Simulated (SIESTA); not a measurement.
Runs of SIESTA 5.4.2 on CuO (Tenorite). The structure is monoclinic, space group C2/c (No. 15). Conventional cell: a = 4.684 Å, b = 3.423 Å, c = 5.129 Å, α = 90.00°, β = 99.54°, γ = 90.00°. Around Cu (site symmetry -1) lie 4 O at 1.95 to 1.96 Å. O (site symmetry 2) is surrounded by 4 Cu at 1.95 to 1.96 Å. 

```csv
task,level,potentials or basis,cell,gap on the mesh (eV),pressure (GPa),largest force (eV/Å)
band structure,BLYP,"PseudoDojo 0.4 standard (PBE files), DZP (energy shift 0.003 Ry; two zetas on semicore shells)",as given,none,13.6,0.08
band structure,vdW-DF-cx,"PseudoDojo 0.4 standard (PBE files), DZP (energy shift 0.003 Ry; two zetas on semicore shells)",as given,none,0.9,(a)
band structure,PBEsol,"PseudoDojo 0.4 standard (PBEsol files), DZP (energy shift 0.003 Ry; two zetas on semicore shells)",as given,none,-1.5,0.21
single point,PBEsol,"PseudoDojo 0.4 standard (PBEsol files), DZP (energy shift 0.003 Ry; two zetas on semicore shells)",as given,none,-1.5,0.21
single point,PBEsol,"PseudoDojo 0.4 standard (PBEsol files), DZP (energy shift 0.003 Ry; two zetas on semicore shells)","atoms moved at random, drawn with an rms of 0.05 Å",none,-1.7,0.42
band structure,AM05,"PseudoDojo 0.4 standard (PBEsol files), DZP (energy shift 0.003 Ry; two zetas on semicore shells)",as given,none,-1.3,(b)
```

Alike in all rows: no spin polarisation; k mesh 10 × 10 × 5; smearing fermi-dirac 0.05 eV; grid cutoff 800 Ry; energy shift 0.003 Ry.

Task: Fill in the values left out.

Result: (a) 0.14; (b) 0.22.

Caveats: short orbitals over semicore shells can move pressures by several GPa; the basis of atomic orbitals isn't converged, which shifts pressures, moduli and gaps; the run has no spin polarisation; semilocal functionals often make such compounds metallic where correlation or magnetic order opens a gap, which also shifts bond lengths; the potentials were made for another functional, which shifts forces and pressure (some runs).

A gap of «none» marks a metal or a gap under the smearing width.

Runs at the PBE level aren't shown here.

Wall-clock times with 4 atoms in the input: PBEsol band structure, 60 s; PBEsol single point (2 runs), 57 to 65 s each; AM05 band structure, 2.2 min; BLYP band structure, 2.5 min; vdW-DF-cx band structure, 3.5 min. They ran on one thread of various Arm Neoverse and Intel Xeon processors. Launch command of the longest: `siesta < CuO.fdf > CuO.out 2>&1`. This isn't a like-for-like benchmark. The hosts were shared with other jobs.
